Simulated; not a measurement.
A 12-atom cell of CaWO4 (I4_1/a) from a materials database, relaxed with r2SCAN. The symmetry is I4_1/a (No. 88, tetragonal); conventional cell a = 5.243 Å, c = 11.341 Å, 12.99 Å³ an atom. Around Ca lie 8 O at 2.44–2.47 Å; around W lie 4 O at 1.79 Å; around O lie 1 W at 1.79 Å and 2 Ca at 2.44–2.47 Å.

```
CELL_PARAMETERS angstrom
3.70645 -5.67036 -0.04807
3.70645 5.67036 -0.04807
-3.65786 0.00000 3.75535
ATOMIC_POSITIONS crystal
Ca 0.62502 0.37498 0.75000
Ca 0.37498 0.62502 0.25000
W 0.12494 0.87506 0.75000
W 0.87506 0.12494 0.25000
O 0.94242 0.36443 0.16214
O 0.63557 0.05758 0.33786
O 0.05758 0.63557 0.83786
O 0.36443 0.94242 0.66214
O 0.28027 0.20237 0.14484
O 0.79763 0.71973 0.35516
O 0.71973 0.79763 0.85516
O 0.20237 0.28027 0.64484
```

5 runs of a plane-wave code on this cell differ in the functional (and in the settings that go with it). Levels are in eV from each run's valence top; v1 is the last filled band, c1 the first empty one.

Run A, mean stress 0.0 GPa (compression positive):
```tsv
point	v4	v3	v2	v1	c1	c2
Γ	-0.65	-0.34	0.00	0.00	4.60	5.06
I₂	-0.56	-0.56	-0.48	-0.48	4.81	4.81
A	-0.57	-0.57	-0.44	-0.44	4.81	4.81
```

Run B, mean stress -3.3 GPa (compression positive):
```tsv
point	v4	v3	v2	v1	c1	c2
Γ	-0.73	-0.39	0.00	0.00	14.18	14.67
I₂	-0.69	-0.69	-0.54	-0.54	14.43	14.43
A	-0.72	-0.72	-0.48	-0.48	14.43	14.43
```

Run C, mean stress +5.0 GPa (compression positive):
```tsv
point	v4	v3	v2	v1	c1	c2
Γ	-0.65	-0.34	0.00	0.00	4.20	4.66
I₂	-0.55	-0.55	-0.47	-0.47	4.40	4.40
A	-0.56	-0.56	-0.43	-0.43	4.41	4.41
```

Run D, mean stress -1.3 GPa (compression positive):
```tsv
point	v4	v3	v2	v1	c1	c2
Γ	-0.69	-0.35	0.00	0.00	6.61	7.08
I₂	-0.60	-0.60	-0.50	-0.50	6.84	6.84
A	-0.61	-0.61	-0.45	-0.45	6.85	6.85
```

Run E, mean stress -1.0 GPa (compression positive):
```tsv
point	v4	v3	v2	v1	c1	c2
Γ	-0.68	-0.35	0.00	0.00	5.71	6.18
I₂	-0.59	-0.59	-0.49	-0.49	5.94	5.94
A	-0.61	-0.61	-0.45	-0.45	5.94	5.94
```

Question: Match the runs to PBE, r2SCAN, HSE06, DDH-PBE0, Hartree-Fock.

Answer: A is r2SCAN, B is Hartree-Fock, C is PBE, D is DDH-PBE0, E is HSE06. In order of the gap: PBE 4.20, r2SCAN 4.60, HSE06 5.71, DDH-PBE0 6.61, Hartree-Fock 14.18 eV. The stress vanishes for r2SCAN, which relaxed the cell.

Calculated for a static, non-magnetic cell.

Spin-orbit coupling is left out, which matters wherever the heavy atoms make up the band edges.

The program warns that its thresholds are loose for a hybrid's stress.

The meshes of the hybrids are coarse, so their gaps aren't converged to the digits shown.

Run times: 8 timed runs behind this (inputs of 12 atoms) needed 7.6 s to 2.8 min of wall time each (median 53 s), on 4 threads of AMD EPYC 9R45 (Zen 5). Of these: PBE band structure, 7.6 s; r2SCAN single point, 12 s; PBE relaxation, 39 s; r2SCAN relaxation, 39 s; HSE06 single point, 2.2 min. Launch command: `dft run input.yaml --threads 4 --pin off --max-ram 7372MiB --backend cpu --events-out ev --progress --plain --runs-dir out`. This isn't a like-for-like benchmark. The hosts were shared, and the program was a development build.
